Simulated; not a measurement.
Crystal: Ni.

```
Ni
1.0
     2.44802    0.00000    0.00000
    -1.22401    2.12005    0.00000
     0.00000    0.00000    4.07281
Ni
2
Direct
  0.66667 0.33333 0.75000
  0.33333 0.66667 0.25000
```

This isn't the form of Ni at room conditions, which is fcc.

Base run:

| Item | Value |
| --- | --- |
| Program | unnamed code |
| Functional | PBE |
| Potentials or basis | built-in PAW |
| Cutoff | 420 eV (not typed: the program's choice for these potentials) |
| k mesh | 10 × 10 × 6 |
| Occupations | fermi-dirac, width 0.05 eV |
| Spin | collinear spin, ferromagnetic start |
| Starting moments | [2.0, 2.0] μB |
| Fixed moment | 4 μB |

Its results: pressure 35.4 GPa; site moments Ni +1.80 μB.

The run is repeated on the same cell with these changes: fixed moment from 4 μB to 0.5 μB; moments at the start from [2.0, 2.0] to [0.25, 0.25]. What comes out?

Pressure 6.1 GPa; site moments Ni +0.27 μB.

Caveats: the total moment is fixed, so each spin has its own Fermi level; the thresholds are loose for stress; the pressure on the cell as given is tens of GPa (some runs).

Cost: of two timed runs behind this (PBE single point; inputs of 2 atoms), the shorter needed 2.5 s of wall time and the longer 2.7 s, on 2 threads of Arm Neoverse V1. The hosts were shared, and the program was a development build.
